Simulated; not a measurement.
This run on LuAs needs a look.

File input.yaml:

```yaml
crystal:
  lattice:
    - [0.0, 2.838190747, 2.838190747]
    - [2.838190747, 0.0, 2.838190747]
    - [2.838190747, 2.838190747, 0.0]
  atoms:
    - { symbol: Lu, position: [0.5, 0.5, 0.5] }
    - { symbol: As, position: [0.0, 0.0, 0.0] }
hamiltonian:
  xc: pbesol
  pseudopotentials: { kind: paw }
kpoints:
  mp_grid: { grid: [8, 8, 8] }
scf:
  occupations: { method: fermi_dirac, width: 0.05 }
  max_iter: 80
output:
  forces: true
  stress: true
  eigenvalues: true
relax:
  f_tol: 0.01
  max_steps: 40
  cell: { stress_tol: 0.05 }
basis:
  ecutwfc: "30 meV"
```

Potentials or basis: built-in PAW.

Run with:

```console
$ dft run input.yaml --threads 2 --pin off --max-ram 5632MiB --backend cpu --events-out ev --progress --plain --runs-dir out
```

Output:

```text
Error: inconsistent input (basis.ecutwfc, kpoints): the smallest per-k basis holds n_pw = 0 plane waves (k-point 1, counted from 0 among those solved) but the deck needs at least 21 band(s) per channel, and no run solves more bands than the smallest per-k basis has plane waves; raise basis.ecutwfc until the smallest per-k basis, which caps the automatic band count, holds at least 21 plane waves
```

Question: Diagnose the run.

Answer: The program refused the input. The input holds a flaw that was put in on purpose: a cutoff in the wrong unit (basis.ecutwfc = 30 meV).

A sound run on the same cell differs in these lines of the main input:
```diff
@@ -16 +15,0 @@
-  max_iter: 80
@@ -25,2 +23,0 @@
-basis:
-  ecutwfc: "30 meV"
```
